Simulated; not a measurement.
A plane-wave DFT run (scalar-relativistic PAW potentials unless the input names others): input and command.

```yaml
crystal:
  lattice:
    - [3.27, 0.0, 0.0]
    - [0.0, 3.27, 0.0]
    - [0.0, 0.0, 3.3027]
  atoms:
    - { symbol: Sc, position: [0.5, 0.5, 0.5] }
    - { symbol: Pt, position: [0.0, 0.0, 0.0] }
basis:
  ecutwfc: 420
kpoints:
  mp_grid: { grid: [14, 14, 14] }
hamiltonian:
  xc: lda
  dispersion: d3bjatm
scf:
  occupations: { method: gaussian, width: 0.15 }
output:
  forces: true
  eigenvalues: true
  stress: true
```

```bash
dft run input.yaml --threads 1 --pin off --max-ram 1228MiB --backend cpu --events-out ev --progress --plain --runs-dir out
```

Abridged log:
```
Warning: the engine holds no damping parameters fitted to this dispersion correction and functional, so the run takes those fitted to pbe (hamiltonian.dispersion, under Limitations)
Basis set: ecut = 420 eV, 707 PW (Γ)
Bands: 19, of which v1, the nominal top of the filled ones, is band 15 counted from 1 (14 counted from 0)
Symmetry: 16 space group operations
k-points: 288 of 2744
SCF iter   1: F=—  HF=-14337.522107 eV  |F-HF|=—  |Δ(HF+E_count)|=         —  Δρ=7.36e-3  dr2=1.69e-2  ethr=1.77e-3  ⟨swp⟩=4.2  Hψ=21355  notcnv=0
SCF iter   2: F=—  HF=-14337.519790 eV  |F-HF|=—  |Δ(HF+E_count)|=   2.32e-3  Δρ=4.02e-3  dr2=5.51e-3  ethr=5.82e-5  ⟨swp⟩=1.2  Hψ=7886  notcnv=0
SCF iter   3: F=—  HF=-14337.518665 eV  |F-HF|=—  |Δ(HF+E_count)|=   1.13e-3  Δρ=3.72e-4  dr2=7.45e-5  ethr=1.90e-5  ⟨swp⟩=2.1  Hψ=6660  notcnv=0
SCF iter   4: F=—  HF=-14337.518661 eV  |F-HF|=—  |Δ(HF+E_count)|=   3.74e-6  Δρ=6.91e-5  dr2=1.32e-6  ethr=2.57e-7  ⟨swp⟩=2.0  Hψ=7048  notcnv=0
SCF iter   5: F=-14337.518661 eV  HF=-14337.518661 eV  |F-HF|=3.78e-8  |Δ(HF+E_count)|=   5.37e-8  Δρ=1.06e-5  dr2=4.85e-8  ethr=4.54e-9  ⟨swp⟩=2.4  Hψ=9010  notcnv=0
SCF iter   6: F=-14337.518661 eV  HF=-14337.518661 eV  |F-HF|=6.68e-10  |Δ(HF+E_count)|=   9.59e-9  Δρ=1.96e-6  dr2=1.06e-9  ethr=1.67e-10  ⟨swp⟩=2.7  Hψ=18961  notcnv=0
SCF 1 converged in 6 iterations: F = -14337.518661 eV  dr2 = 1.06e-9
SCF converged after 6 iterations
Free energy (F): -14337.518661 eV
Harris-Foulkes:  -14337.518661 eV  (|F-HF|=6.68e-10)
Internal energy: -14337.505874 eV  (E = F + TS)
E sigma→0 (E₀):  -14337.512268 eV
Entropy (-TS):   -0.012786 eV (-6.393 meV/atom)
Fermi energy:    16.623501 eV
  E_disp       = -1.065005  (pairwise vdW)
--- Forces (eV/Å), atoms counted from 1 ---
  atom   1  Sc     0.00000000     0.00000000     0.00000000
  atom   2  Pt     0.00000000     0.00000000     0.00000000
--- Stress (GPa, compression-positive) ---
      -11.127496       0.000000       0.000000
        0.000000     -11.127496       0.000000
        0.000000       0.000000     -12.085008
  P = ⅓ Tr σ = -11.4467 GPa (-114.467 kbar)
```

Apart from outputs and empty bands, the input differs from a reference run on usual settings in hamiltonian.dispersion: not typed → "d3bjatm". The reference, at the same geometry (not necessarily relaxed), gave pressure -6.98 GPa, largest force 0.000 eV/Å, no gap on the mesh. This run converged in 6 SCF iterations (reference: 6) with an energy at zero smearing 533 meV/atom below the reference's (the Hamiltonian itself differs), pressure -11.45 GPa, largest force 0.000 eV/Å, no gap on the mesh.

Run times: 3 timed runs behind this (inputs of 2 atoms) needed 4.5 to 9.9 s of wall time each, on one thread (processor not recorded). The program was a development build.
